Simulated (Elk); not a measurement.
An Elk run on Pb with settings drawn from a wide range, so not all are converged; totals and levels move with the basis, and no second program has checked them. All numbers below come from DFT, PBEsol, all-electron APW+lo, Dirac cores, scalar-relativistic bands (Elk 11.2.3 with local patches). Elk's input is in atomic units.

Command: `OMP_NUM_THREADS=1 elk` The run took 41 s on 1 thread of Arm Neoverse V2, on a shared host, peak memory 0.08 GiB.

```
tasks
  0
  110
  115

xctype
  22

rgkmax
  6

gmaxvr
  12

lmaxapw
  8

lmaxo
  8

lmaxi
  3

nrmtscf
  2

nempty
  12

epspot
  1e-05

epsengy
  1e-05

maxscl
  60

swidth
  0.008

stype
  1

lradstp
  4

mixtype
  1

hmaxvr
  4

tforce
  .true.

sppath
  './'

avec
  5.78016316816 -3.32953079692 0.00000000000
  5.78016316816 3.32953079692 0.00000000000
  -4.02412025358 0.00000000000 11.59458806045

atoms
  1
  'Pb.in'
  2
  0.091491590000 0.091491590000 0.273707800000   0.000 0.000 0.000
  0.908508410000 0.908508410000 0.726292200000   0.000 0.000 0.000

ngridk
  8 8 4
```

Muffin-tin radii in the species files: Pb 2.52 bohr.

The cell is the one relaxed in the Materials Project (mp-1057273), not relaxed further here; entries there can be hypothetical. The listed cell was then made from it by scaling, straining or moving an atom.

Spin–orbit coupling is left out, though it moves levels of the heavy atoms by tenths of an eV or more.

**Question.** What does the run give?

**Answer.** It converged; total energy -41845.9727 Ha, charge error 0.0088 e; sphere charges Pb1 79.61, Pb2 79.61 e; gap none; Pb1 core levels 1s 87947.4, 2s 15713.3, 2p1/2 15089.0, 2p3/2 12900.2, 3s 3768.0, 3p1/2 3486.5, 3p3/2 2998.2, 3d3/2 2536.0, 3d5/2 2432.1, 4s 849.2, 4p1/2 727.5, 4p3/2 607.9, 4d3/2 409.8, 4d5/2 387.5, 4f5/2 130.9, 4f7/2 125.9, 5s 139.4, 5p1/2 97.9, 5p3/2 75.5 eV below the Fermi level; 22 SCF iterations.
